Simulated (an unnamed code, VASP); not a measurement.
Given: the input of a run of VASP 6.6.1 on CsH.

The input INCAR:

```
  ALGO = Normal
  EDIFF = 1E-6
  ENCUT = 520
  GGA = PE
  ISIF = 2
  ISMEAR = -1
  LASPH = T
  LCHARG = F
  LREAL = F
  LWAVE = F
  NBANDS = 12
  NELM = 80
  PREC = Accurate
  SIGMA = 0.05
```

File KPOINTS:

```
k-points
0
Gamma
  7 7 7
```

The input POSCAR:

```
CsH
1.0
    3.8932983086      0.0000000000      0.0000000000
    0.0000000000      3.8932983086      0.0000000000
    0.0000000000      0.0000000000      3.8932983086
Cs H
1 1
Direct
    0.0000000000      0.0000000000      0.0000000000
    0.5000000000      0.5000000000      0.5000000000
```

Potentials or basis: VASP PAW PBE potentials, release 64 (Cs_sv, H).

The run is started by

```bash
$ cat potpaw_PBE.64/Cs_sv/POTCAR potpaw_PBE.64/H/POTCAR > POTCAR
$ mpirun -np 1 vasp_std > vasp.out
```

Task: Translate it to the unnamed code. Potentials there: all-electron LAPW, scalar-relativistic.

Result: As run (the cutoff follows the program's own potentials):

Contents of input.yaml:

```yaml
crystal:
  lattice:
    - [3.8932983086, 0.0, 0.0]
    - [0.0, 3.8932983086, 0.0]
    - [0.0, 0.0, 3.8932983086]
  atoms:
    - { symbol: Cs, position: [0.0, 0.0, 0.0] }
    - { symbol: H, position: [0.5, 0.5, 0.5] }
kpoints:
  mp_grid: { grid: [7, 7, 7] }
scf:
  occupations: { method: fermi_dirac, width: 0.05 }
hamiltonian:
  xc: pbe
  pseudopotentials: { kind: all_electron, lapw: { basis_error: 0.0005 } }
output:
  forces: true
  stress: true
  eigenvalues: true
```

Potentials or basis: all-electron LAPW, scalar-relativistic.

The run is started by

```sh
$ dft run input.yaml --threads 1 --pin off --max-ram 2560MiB --backend cpu --events-out ev --progress --plain --runs-dir out
```

Both were run:

|  | VASP | unnamed code | unnamed code less VASP |
| --- | --- | --- | --- |
| gap on the k mesh at the Fermi level (eV) | 2.90 | 2.92 | +0.022 |
| least direct gap on the mesh (eV) | 3.10 | 3.11 | +0.010 |
| pressure (GPa) | -0.3 | -0.3 | -0.02 |

The unnamed code ran all-electron here, so the differences hold the error of VASP's frozen core and of both bases.

Caveats: spin-orbit coupling is left out, which moves the levels of the heavy elements; an odd mesh through Γ misses points on the zone boundary, where band edges often lie.

Time and hardware:

|  | VASP | unnamed code |
| --- | --- | --- |
| wall time | not given | 2.5 s |
| run on | 1 core | 1 thread |
| processor | Intel Xeon Platinum 8259CL (Skylake/Cascade Lake) | Intel Xeon Platinum 8375C (Ice Lake) |
| launch command | `mpirun -np 1 vasp_std > vasp.out` | `dft run input.yaml --threads 1 --pin off --max-ram 2560MiB --backend cpu --events-out ev --progress --plain --runs-dir out` |

Each time is that of a single run on a host shared with other jobs, which can slow it. A time includes anything else that the run computed. The unnamed code was a development build. These times show the scale of the cost.
